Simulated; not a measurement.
# A film clamped to a substrate in CsCl

Computed with an electronic-structure code, DFT r2SCAN, scalar-relativistic, plane waves, PAW. Settings: plane waves to 500 eV, k-mesh 6×6×6 (Γ-centred), Gaussian smearing 0.05 eV. No spin polarisation. Energies are free energies at this smearing, counted from the undisturbed cell; pressure is positive in compression.

Reference structure (as given, not relaxed at this level; it stands at 0.2 GPa):

```
Cs Cl
1.0
     4.12300    0.00000    0.00000
     0.00000    4.12300    0.00000
     0.00000    0.00000    4.12300
Cs Cl
1 1
Direct
  0.00000 0.00000 0.00000
  0.50000 0.50000 0.50000
```

The cell (2 atoms, V0 = 70.09 Å³) is strained by p along both x and y and by q along z, fractional coordinates fixed. τp = (1/V0) ∂E/∂p = (σxx + σyy)(1 + p)(1 + q) and τq = (1/V0) ∂E/∂q = σzz(1 + p)², with tension positive.

```
     p q  ΔE (meV/atom)  τp (GPa)  τq (GPa)
 0.000   0.000           0.00     -0.48     -0.24
-0.025   0.000           9.66     -3.14     -0.82
 0.025   0.000           3.58      1.71      0.17
 0.000  -0.025           4.05     -1.01     -1.26
 0.000   0.025           1.22     -0.03      0.67
```

Question: Get the second derivatives of the energy density.

Answer: Central differences give A = ∂τp/∂p = 97 GPa (C11 + C22 + 2 C12), C = ∂τq/∂q = 39 GPa (C33) and the cross term B = ∂τq/∂p = 19.9 GPa (C13 + C23); ∂τp/∂q = 19.7 GPa must equal B, and any difference shows higher-order terms. The ions are clamped. In a cubic crystal C11 = C = 39, C12 = B/2 = 9.9 GPa and A should be 2(C11 + C12) = 97 GPa; the bulk modulus is (C11 + 2 C12)/3 = 19.5 GPa.

Question: A film of this crystal grows with z along the normal on a substrate that imposes p. How does its thickness respond, and what does the misfit cost?

Answer: Count p and q from the stress-free cell. A free surface needs τq = 0, so q = −(B/C) p = -0.51 p. The energy density left is (A − B²/C) p²/2 = M p², with the biaxial modulus M = 43 GPa; a misfit of 1 % costs 0.95 meV/atom, against 1.06 meV/atom if the thickness were held.

At p = -0.050 the energies along q are 66.8 (q = -0.050), 47.6 (q = -0.025), 35.4 (q = 0.000), 29.6 (q = 0.025), 29.6 (q = 0.050) meV/atom.

Question: Does the linear rule hold at this misfit?

Answer: A parabola through the lowest point and its neighbours has its minimum at q = 0.037, 28.9 meV/atom. With the stress left in the starting cell, τp0 and τq0, linear elasticity gives q = −(τq0 + Bp)/C = 0.032 and E = V0(τp0 p + τq0 q + Ap²/2 + Bpq + Cq²/2)/N = 27.5 meV/atom. The two agree within a tenth in energy.

Run times: 25 of the runs behind this (r2SCAN single point; inputs of 2 atoms) took 2.1 to 4 s of wall time each (median 3.5 s), on one thread of Arm Neoverse V1 (where recorded). Launch command of the longest: `dft run input.yaml --threads 1 --pin off --max-ram 2560MiB --backend cpu --events-out ev --progress --plain --runs-dir out`. Some hosts were shared, and the program was a development build.
